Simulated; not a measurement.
A run of the program:

Contents of input.yaml:

```yaml
crystal:
  lattice:
    - [5.1487, 0.0, 0.0]
    - [0.0, 5.2023, 0.0]
    - [-0.8477618041, 0.0, 5.2551587544]
  atoms:
    - { symbol: Zr, position: [0.2762, 0.4603, 0.709] }
    - { symbol: Zr, position: [0.7238, 0.9603, 0.791] }
    - { symbol: Zr, position: [0.7238, 0.5397, 0.291] }
    - { symbol: Zr, position: [0.2762, 0.0397, 0.209] }
    - { symbol: O, position: [0.0694, 0.1685, 0.8463] }
    - { symbol: O, position: [0.9306, 0.6685, 0.6537] }
    - { symbol: O, position: [0.9306, 0.8315, 0.1537] }
    - { symbol: O, position: [0.0694, 0.3315, 0.3463] }
    - { symbol: O, position: [0.449, 0.7441, 0.9792] }
    - { symbol: O, position: [0.551, 0.2441, 0.5208] }
    - { symbol: O, position: [0.551, 0.2559, 0.0208] }
    - { symbol: O, position: [0.449, 0.7559, 0.4792] }
hamiltonian:
  xc: pbe
  pseudopotentials: { kind: paw }
kpoints:
  mp_grid: { grid: [5, 5, 5] }
scf:
  occupations: { method: gaussian, width: 0.014 }
output:
  forces: true
  stress: true
  eigenvalues: true
  write_density: true
  write_potential: true
  elf: true
  volumetric_format: npy
```

Potentials or basis: built-in PAW.

Command:

```sh
$ dft run input.yaml --threads 4 --pin off --max-ram 11264MiB --backend cpu --events-out ev --progress --plain --runs-dir out
```

Hardware: 4 threads of Intel(R) Xeon(R) Processor @ 2.70GHz (shared host).

Question: Estimate the wall time of this run.

Answer: It took 10 s on 4 threads of Intel(R) Xeon(R) Processor @ 2.70GHz (shared host), peak memory 0.68 GiB. Counts: scf iterations 7, plane waves 2755, k points 39, bands 60.
